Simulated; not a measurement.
How ScBi stores the work of compression

All numbers below come from DFT PBE, scalar-relativistic, plane waves, PAW. (420 eV cutoff, 12×12×12 k-mesh, Gaussian smearing of 0.10 eV, no spin polarisation)

The relaxed crystal:

```
Sc Bi
1.0
     0.00000    3.01578    3.01578
     3.01578    0.00000    3.01578
     3.01578    3.01578    0.00000
Sc Bi
1 1
Direct
  0.50000 0.50000 0.50000
  0.00000 0.00000 0.00000
```

Cell and atoms were relaxed at each target pressure within the start's symmetry (Fm-3m), at zero temperature; other phases can be more stable under pressure. H = E + PV with P the target; E is the free energy at the smearing used, whose derivative the pressure is, per atom and counted from zero pressure. The mesh named is that at zero pressure; some other pressures ran on another.

Spin–orbit coupling is left out, which can shift energies with elements as heavy as these.

```csv
P (GPa),V (Å³/atom),E − E0 (meV),H − H0 (meV)
0,27.428,0.0,0.0
2,26.567,5.2,336.8
5,25.485,28.4,823.8
10,24.073,93.5,1596.0
20,22.062,277.3,3031.3
40,19.538,736.2,5614.1
```

Question: Thermodynamics gives dH/dP = V along a relaxed path. Integrate V over P by the trapezoid rule and compare with the computed enthalpies.

Answer: With 1 eV/Å³ = 160.22 GPa, each step adds the mean volume times ΔP / 160.22:
| P (GPa) | ∫V dP (meV) | H − H0 (meV) | difference (meV) |
| --- | --- | --- | --- |
| 2 | 337.0 | 336.8 | 0.2 |
| 5 | 824.3 | 823.8 | 0.6 |
| 10 | 1597.6 | 1596.0 | 1.6 |
| 20 | 3037.4 | 3031.3 | 6.1 |
| 40 | 5633.9 | 5614.1 | 19.8 |

V(P) curves upward, so the trapezoid rule runs high; integrating a smooth curve through the same points puts that excess at about 19.3 meV at 40 GPa, against the 19.8 meV found.

Question: At 40 GPa, how much of the enthalpy change is stored energy and how much is the PV term?

Answer: E rises by 736 meV/atom and PV is 40 × 19.538 / 160.22 = 4878 meV/atom, so PV makes 87 % of ΔH. So between rival structures at high pressure a small difference in volume can outweigh the difference in energy: 1 % of this volume is worth 48.8 meV/atom at this pressure.

Question: What bulk modulus do the lowest pressures give?

Answer: From the pressures that the runs reached, -2.01 GPa (28.472 Å³) and 1.99 GPa (26.567 Å³), B = −ΔP/Δln V = 4.00 / 0.0692 = 58 GPa, a mean over that range.

Run times: 7 of the runs behind this (inputs of 2 atoms) needed 9.9 to 24 s of wall time each (median 12 s), on one thread of Arm Neoverse N1 (where recorded). Of these: PBE cell relaxation, 24 s. Launch command of the longest: `dft run input.yaml --threads 1 --pin off --max-ram 2560MiB --backend cpu --events-out ev --progress --plain --runs-dir out`. Some hosts were shared, and the program was a development build.
